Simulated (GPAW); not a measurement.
W:

```
W
1.0
     0.00000    2.03000    2.03000
     2.03000    0.00000    2.03000
     2.03000    2.03000    0.00000
W
1
Direct
  0.00000 0.00000 0.00000
```

This isn't the form of W at room conditions, which is bcc.

| Quantity | Value |
| --- | --- |
| Program | GPAW 26.7.0 |
| Task | relaxation of cell and atoms |
| Functional | PBEsol |
| Potentials or basis | PAW data sets generated in the run's folder for this functional |
| Cutoff | 600 eV |
| Basis | pw |
| k mesh | 11 × 11 × 11 |
| Occupations | fermi-dirac, width 0.05 eV |
| Spin | no spin polarisation |

At the start: pressure -13.1 GPa; volume 16.73 Å³/atom.

Task: How do energy, volume and symmetry change on relaxing?

Result: Over 4 steps the energy falls by 32.1 meV/atom and the volume is 15.98 Å³/atom (-4.5 %); space group Fm-3m (No. 225, to 0.05 Å).

The path:
| step | energy change (eV) | largest force (eV/Å) | pressure (GPa) | volume (Å³) |
| --- | --- | --- | --- | --- |
| 1 | 0.0000 | 0.0000 | -13.06 | 16.73 |
| 2 | -0.0297 | 0.0000 | 4.00 | 15.78 |
| 3 | -0.0321 | 0.0000 | -0.21 | 15.99 |
| 4 | -0.0321 | 0.0000 | 0.00 | 15.98 |

Final structure:
```cif
data_structure
_symmetry_space_group_name_H-M 'P 1'
_symmetry_Int_Tables_number 1
_cell_length_a 2.8272
_cell_length_b 2.8272
_cell_length_c 2.8272
_cell_angle_alpha 60.000
_cell_angle_beta 60.000
_cell_angle_gamma 60.000
_cell_volume 15.98
loop_
_atom_site_label
_atom_site_type_symbol
_atom_site_fract_x
_atom_site_fract_y
_atom_site_fract_z
_atom_site_occupancy
W1 W 0.00000 0.00000 0.00000 1
```

Caveat: the real-space grid changes only in steps as the cell moves.

The PBEsol cell relaxation behind this took 36 s on one thread of Arm Neoverse V1. The host was shared with other jobs, which can slow a run.
